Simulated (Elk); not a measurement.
# CuO (Tenorite) (C2/c) in Elk: further runs

The runs below take CuO (Tenorite) through band structure, with PBEsol, LDA, PBE, TB-mBJ.

Program: Elk 11.2.3 (patched build). These are calculated values, not measurements. Logs are shortened: lines on timing, memory, paths and dates and some standing lists are left out, and cuts for length are marked.

**1. The structure**

Symmetry: C2/c, No. 15, monoclinic system. Conventional cell: a = 4.684 Å, b = 3.423 Å, c = 5.129 Å, α = 90.00°, β = 99.54°, γ = 90.00°. Around Cu (site symmetry -1) lie 4 O at 1.95 to 1.96 Å. O (site symmetry 2) is surrounded by 4 Cu at 1.95 to 1.96 Å.

**2. Band structure, PBEsol**

File elk.in:

```
tasks
  0
  21

xctype
  22

rgkmax
  8.0

gmaxvr
  14.0

lmaxapw
  10

lmaxo
  10

nrmtscf
  1.5

nempty
  8

epspot
  1e-06

epsengy
  1e-05

maxscl
  120

stype
  3

swidth
  0.001837466

tforce
  .true.

plot1d
  5 80
  0.0 0.0 0.0
  -0.5 -0.5 0.0
  -0.5247847702 -0.5247847702 0.3275098836
  -0.5 -0.5 0.5
  -0.6335075857 -0.3664924143 0.5

sppath
  './'

avec
  4.42545512495 -3.23388831707 0.00000000000
  4.42545512495 3.23388831707 0.00000000000
  -1.60631903507 0.00000000000 9.55798793011

atoms
  2
  'Cu.in'
  2
  0.5000000000 0.0000000000 0.5000000000   0.000 0.000 0.000
  0.0000000000 0.5000000000 0.0000000000   0.000 0.000 0.000
  'O.in'
  2
  0.4184000000 0.5816000000 0.7500000000   0.000 0.000 0.000
  0.5816000000 0.4184000000 0.2500000000   0.000 0.000 0.000

ngridk
  10 10 5
```

File Cu.in:

```
 'Cu'                                       : spsymb
 'copper'                                   : spname
  -29.0000                                  : spzn
   115837.2717                              : spmass
  0.371391E-06    1.9600    42.9740    500    : rminsp, rmt, rmaxsp, nrmt
  10                                        : nstsp
   1   0   1   2.00000  T                   : nsp, lsp, ksp, occsp, spcore
   2   0   1   2.00000  T
   2   1   1   2.00000  T
   2   1   2   4.00000  T
   3   0   1   2.00000  T
   3   1   1   2.00000  F
   3   1   2   4.00000  F
   3   2   2   4.00000  F
   3   2   3   6.00000  F
   4   0   1   1.00000  F
   1                                        : apword
    0.1500   0  F                           : apwe0, apwdm, apwve
   0                                        : nlx
   5                                        : nlorb
   0   2                                    : lorbl, lorbord
    0.1500   0  F                           : lorbe0, lorbdm, lorbve
    0.1500   1  F
   1   2                                    : lorbl, lorbord
    0.1500   0  F                           : lorbe0, lorbdm, lorbve
    0.1500   1  F
   2   2                                    : lorbl, lorbord
    0.1500   0  F                           : lorbe0, lorbdm, lorbve
    0.1500   1  F
   1   2                                    : lorbl, lorbord
    0.1500   0  F                           : lorbe0, lorbdm, lorbve
   -2.6152   0  T
   2   2                                    : lorbl, lorbord
    0.1500   0  F                           : lorbe0, lorbdm, lorbve
   -0.1918   0  T
```

File O.in:

```
 'O'                                        : spsymb
 'oxygen'                                   : spname
  -8.00000                                  : spzn
   29165.12205                              : spmass
  0.707107E-06    1.4700    30.4661    300    : rminsp, rmt, rmaxsp, nrmt
   4                                        : nstsp
   1   0   1   2.00000  T                   : nsp, lsp, ksp, occsp, spcore
   2   0   1   2.00000  F
   2   1   1   2.00000  F
   2   1   2   2.00000  F
   1                                        : apword
    0.1500   0  F                           : apwe0, apwdm, apwve
   0                                        : nlx
   3                                        : nlorb
   0   2                                    : lorbl, lorbord
    0.1500   0  F                           : lorbe0, lorbdm, lorbve
    0.1500   1  F
   1   2                                    : lorbl, lorbord
    0.1500   0  F                           : lorbe0, lorbdm, lorbve
    0.1500   1  F
   0   2                                    : lorbl, lorbord
    0.1500   0  F                           : lorbe0, lorbdm, lorbve
   -0.8727   0  T
```

Potentials or basis: APW+lo.

Started as:

```sh
$ OMP_NUM_THREADS=4 elk
```

INFO.OUT:

```text
┌─────────────────────────┐
│ Elk code version 11.2.3 │
└─────────────────────────┘

All units are atomic (Hartree, Bohr, etc.)

┌─────────────────────────────────────────────────┐
│ Ground-state run starting from atomic densities │
└─────────────────────────────────────────────────┘

Lattice vectors :
   4.425455125      -3.233888317       0.000000000
   4.425455125       3.233888317       0.000000000
  -1.606319035       0.000000000       9.557987930

Reciprocal lattice vectors :
  0.7098914270     -0.9714598482      0.1193046194
  0.7098914270      0.9714598482      0.1193046194
  -0.000000000       0.000000000      0.6573753130

Unit cell volume      :    273.5769050
Brillouin zone volume :   0.9066928124

Muffin-tin inner radius fraction :   0.1000000000E-01

Nuclei treated as point charges

Species : 1 (Cu)
 parameters loaded from : Cu.in
 name : copper
 nuclear charge    :   -29.00000000
 electronic charge :    29.00000000
 atomic mass :    115837.2717
 muffin-tin radius :    1.960000000
 number of radial points in muffin-tin :    749
 inner part over the whole radius :   0.9969940438E-02
 number on inner part of muffin-tin    :    532
 approximate nuclear radius :   0.7406004541E-04
 number of mesh points to nuclear radius :    269
 atomic positions (lattice), magnetic fields (Cartesian) :
  1 :   0.00000000  0.00000000  0.00000000    0.00000000  0.00000000  0.00000000
  2 :   0.50000000  0.50000000  0.50000000    0.00000000  0.00000000  0.00000000

Species : 2 (O)
 parameters loaded from : O.in
 name : oxygen
 nuclear charge    :   -8.000000000
 electronic charge :    8.000000000
 atomic mass :    29165.12205
 muffin-tin radius :    1.470000000
 number of radial points in muffin-tin :    449
 inner part over the whole radius :   0.9991706061E-02
 number on inner part of muffin-tin    :    311
 approximate nuclear radius :   0.5115538663E-04
 number of mesh points to nuclear radius :    141
 atomic positions (lattice), magnetic fields (Cartesian) :
  1 :  -0.08160000 -0.41840000  0.25000000    0.00000000  0.00000000  0.00000000
  2 :   0.08160000  0.41840000 -0.25000000    0.00000000  0.00000000  0.00000000

Total number of atoms per unit cell :    4
Total muffin-tin volume :    89.69087014
 ratio of muffin-tin to unit cell volume :   0.3278451817

Spin treatment :
 spin-unpolarised

Number of Bravais lattice symmetries :    4
Number of crystal symmetries         :    4
Crystal has inversion symmetry
Real symmetric eigensolver will be used

k-point grid :     10    10     5
k-point offset :    0.000000000       0.000000000       0.000000000
k-point set is reduced with full crystal symmetry group
Total number of k-points :      141

Muffin-tin radius times maximum |G+k| :    8.000000000
 using average radius
Maximum |G+k| for APW functions       :    4.664723032
Maximum (1/2)|G+k|²                   :    10.87982048
Maximum |G| for potential and density :    14.00000000
Constant for pseudocharge density :    7
 order of it for each species :   14  14
 order of it for pair densities of each species (exact exchange by exxq0 0: 18) :   14   9
Radial integration step length :    1

G-vector grid sizes :     25    25    45
Number of G-vectors :    12683

Maximum angular momentum used for
 APW functions            :   10
 outer part of muffin-tin :   10
 inner part of muffin-tin :    2

Total nuclear charge    :   -74.00000000
Total core charge       :    28.00000000
Total valence charge    :    46.00000000
Total excess charge     :    0.000000000
Total electronic charge :    74.00000000

Effective Wigner radius, rₛ :   0.9592232593

Number of empty states         :     32
Total number of valence states :     56
Total number of core states    :     28

Third-order local-orbitals added for an l without core states : T
Total number of local-orbitals :     60

Exchange-correlation functional :     22     0     0
 PBEsol, Phys. Rev. Lett. 100, 136406 (2008)
 gradient requirement :    1
 generalised gradient approximation (GGA)

Smearing type :    3
[... 16 lines left out ...]

Energies :
 Fermi                       :     0.20465228878717
 sum of occupied eigenvalues :     -1971.1090740456
 electron kinetic            :      3495.7989403374
 core electron kinetic       :      3110.2151531659
 Coulomb                     :     -6805.3854148394
 Coulomb potential           :     -5302.2825519504
 nuclear-nuclear             :     -560.29780088898
 electron-nuclear            :     -7202.6325035239
 Madelung                    :     -4154.2441388642
 xc potential                :     -164.62546243266
 exchange                    :     -143.93421268122
 correlation                 :     -3.8048990307045
 electron entropic           :    -0.13266844845024E-02
 total energy                :     -3457.3269128984

Density of states at Fermi energy :    117.4136721
 (states/Hartree/unit cell)

Estimated indirect band gap :   0.9772280508E-04
 from k-point 47 to k-point 39
Estimated direct band gap   :   0.1407154620E-02
 at k-point 116

Charges :
 core                        :    28.00000000
 valence                     :    46.00000000
 interstitial                :    6.509255156
 muffin-tins (core leakage)
  species : 1 (Cu)
   atom 1                    :    26.44677563     (  0.2011305100E-02)
   atom 2                    :    26.44677563     (  0.2011305100E-02)
  species : 2 (O)
   atom 1                    :    7.298596795     ( -0.3582379331E-06)
   atom 2                    :    7.298596795     ( -0.3582379331E-06)
 total in muffin-tins        :    67.49074484
 total calculated charge     :    73.99596964
 total charge                :    74.00000000
 error                       :   0.4030356220E-02

┌─────────────────┐
│ Loop number : 2 │
└─────────────────┘

Energies :
 Fermi                       :     0.20124701555584
 sum of occupied eigenvalues :     -1971.3559417724
 electron kinetic            :      3496.4022304354
 core electron kinetic       :      3109.9773124480
 Coulomb                     :     -6806.4219801027
 Coulomb potential           :     -5301.5655565224
 nuclear-nuclear             :     -560.29780088898
 electron-nuclear            :     -7205.4231135546
 Madelung                    :     -4155.6392018415
 xc potential                :     -166.19261568536
 exchange                    :     -144.01338612005
 correlation                 :     -3.8060543010844
 electron entropic           :    -0.12977688657888E-02
 total energy                :     -3457.8404878572

Density of states at Fermi energy :    114.9991705
 (states/Hartree/unit cell)

Estimated indirect band gap :   0.5008629873E-04
 from k-point 47 to k-point 39
Estimated direct band gap   :   0.1363918001E-02
 at k-point 6

Charges :
 core                        :    28.00000000
 valence                     :    46.00000000
 interstitial                :    6.483132750
 muffin-tins (core leakage)
  species : 1 (Cu)
   atom 1                    :    26.48237492     (  0.2000957210E-02)
   atom 2                    :    26.48237492     (  0.2000957210E-02)
  species : 2 (O)
   atom 1                    :    7.276058701     ( -0.3575098808E-06)
   atom 2                    :    7.276058701     ( -0.3575098808E-06)
 total in muffin-tins        :    67.51686725
 total calculated charge     :    73.99599034
 total charge                :    74.00000000
 error                       :   0.4009663309E-02

RMS change in Kohn-Sham potential (target) :   0.8976431464     (  0.1000000000E-05)
Absolute change in total energy (target)   :   0.5135749589     (  0.1000000000E-04)

[... 15 loops left out; their totals and residuals stand in TOTENERGY.OUT and RMSDVS.OUT ...]

┌──────────────────┐
│ Loop number : 18 │
└──────────────────┘

Energies :
 Fermi                       :     0.24200599555608
 sum of occupied eigenvalues :     -1968.2668155523
 electron kinetic            :      3513.1869085548
 core electron kinetic       :      3110.1279673669
 Coulomb                     :     -6821.5190296201
 Coulomb potential           :     -5286.2704652689
 nuclear-nuclear             :     -560.29780088898
 electron-nuclear            :     -7250.9148008762
 Madelung                    :     -4178.3837969857
 xc potential                :     -195.18325883826
 exchange                    :     -145.18678043105
 correlation                 :     -3.8325688519830
 electron entropic           :    -0.71071949227266E-03
 total energy                :     -3457.3521810678

Density of states at Fermi energy :    65.31243426
 (states/Hartree/unit cell)

Estimated indirect band gap :   0.2235857927E-03
 from k-point 6 to k-point 46
Estimated direct band gap   :   0.6594725848E-02
 at k-point 109

Charges :
 core                        :    28.00000000
 valence                     :    46.00000000
 interstitial                :    6.235815504
 muffin-tins (core leakage)
  species : 1 (Cu)
   atom 1                    :    27.20613445     (  0.1825976471E-02)
   atom 2                    :    27.20613445     (  0.1825976471E-02)
  species : 2 (O)
   atom 1                    :    6.675957800     ( -0.3513477549E-06)
   atom 2                    :    6.675957800     ( -0.3513477549E-06)
 total in muffin-tins        :    67.76418450
 total calculated charge     :    73.99634092
 total charge                :    74.00000000
 error                       :   0.3659084184E-02

RMS change in Kohn-Sham potential (target) :   0.1130928553E-06 (  0.1000000000E-05)
Absolute change in total energy (target)   :   0.2884630703E-05 (  0.1000000000E-04)

Convergence targets achieved

┌──────────────────┐
│ Loop number : 19 │
└──────────────────┘

Energies :
 Fermi                       :     0.24200598967248
 sum of occupied eigenvalues :     -1968.2668173867
 electron kinetic            :      3513.1869090268
 core electron kinetic       :      3110.1279670343
 Coulomb                     :     -6821.5190312636
 Coulomb potential           :     -5286.2704646067
 nuclear-nuclear             :     -560.29780088898
 electron-nuclear            :     -7250.9148047682
 Madelung                    :     -4178.3837989602
 xc potential                :     -195.18326180684
 exchange                    :     -145.18678054553
 correlation                 :     -3.8325688569349
 electron entropic           :    -0.71071946368958E-03
 total energy                :     -3457.3521823587

Density of states at Fermi energy :    65.31243198
 (states/Hartree/unit cell)

Estimated indirect band gap :   0.2235846788E-03
 from k-point 6 to k-point 46
Estimated direct band gap   :   0.6594726344E-02
 at k-point 109

Charges :
 core                        :    28.00000000
 valence                     :    46.00000000
 interstitial                :    6.235815465
 muffin-tins (core leakage)
  species : 1 (Cu)
   atom 1                    :    27.20613447     (  0.1825976417E-02)
   atom 2                    :    27.20613447     (  0.1825976417E-02)
  species : 2 (O)
   atom 1                    :    6.675957797     ( -0.3513473144E-06)
   atom 2                    :    6.675957797     ( -0.3513473144E-06)
 total in muffin-tins        :    67.76418454
 total calculated charge     :    73.99634092
 total charge                :    74.00000000
 error                       :   0.3659084077E-02

┌──────────────────────────────┐
│ Self-consistent loop stopped │
└──────────────────────────────┘

Warning : core states of species 1 leak from the muffin-tin :   0.1825976417E-02

Warning : forces by one radial function for each l from d on (see nxlo)

Wrote STATE.OUT

Warning : forces can be off the total's slope at a low rgkmax or by a GGA

Forces :
 species :    1 (Cu)
  atom :    1
   Hellmann-Feynman          :     0.00000000    0.00000000    0.00000000
   IBS                       :     0.00000000    0.00000000    0.00000000
   total force               :     0.00000000    0.00000000    0.00000000
   total magnitude           :     0.00000000
  atom :    2
   Hellmann-Feynman          :     0.00000000    0.00000000    0.00000000
   IBS                       :     0.00000000    0.00000000    0.00000000
   total force               :     0.00000000    0.00000000    0.00000000
   total magnitude           :     0.00000000
 species :    2 (O)
  atom :    1
   Hellmann-Feynman          :     0.00000000    0.09922560    0.00000000
   IBS                       :    -0.00000000   -0.10564481    0.00000000
   total force               :    -0.00000000   -0.00641921    0.00000000
   total magnitude           :     0.00641921
  atom :    2
   Hellmann-Feynman          :    -0.00000000   -0.09922560    0.00000000
   IBS                       :     0.00000000    0.10564481    0.00000000
   total force               :     0.00000000    0.00641921    0.00000000
   total magnitude           :     0.00641921
```

Wall time 3 min (4 threads of Arm Neoverse V2, shared host); peak memory 0.33 GiB.

What came out:

| Quantity | Value |
| --- | --- |
| Free energy | -94079.3456 eV |
| Largest force | 0.330 eV/Å |
| Band gap along the path | none (metal or under the smearing width) |
| Density of states at the Fermi level | 2.40 states/eV per cell |

Forces in eV/Å, atoms in the order of the input:
```
Cu   0.000  0.000  0.000
Cu   0.000  0.000  0.000
O    0.000 -0.330  0.000
O    0.000  0.330  0.000
```

Levels at the corners of the path, in eV from the Fermi level:
```tsv
point	band 20	band 21	band 22	band 23	band 24	band 25	band 26	band 27
Γ	-2.20	-2.14	-1.64	0.22	0.95	1.64	5.86	8.08
Y	-2.11	-1.66	-1.19	-0.64	1.07	3.18	6.97	8.38
F	-1.82	-1.32	-1.30	-0.66	0.18	4.10	6.03	8.58
L	-1.64	-1.28	-1.28	-0.42	-0.42	5.07	5.08	8.91
I	-1.78	-1.47	-1.47	-0.29	-0.29	5.73	5.73	9.00
```

Caveat: the run has no spin polarisation; semilocal functionals often make such compounds metallic where correlation or magnetic order opens a gap, which also shifts bond lengths; forces at this basis size can be off by some per cent; some core charge leaks from the spheres.

(Continued in part 2 of 2.)
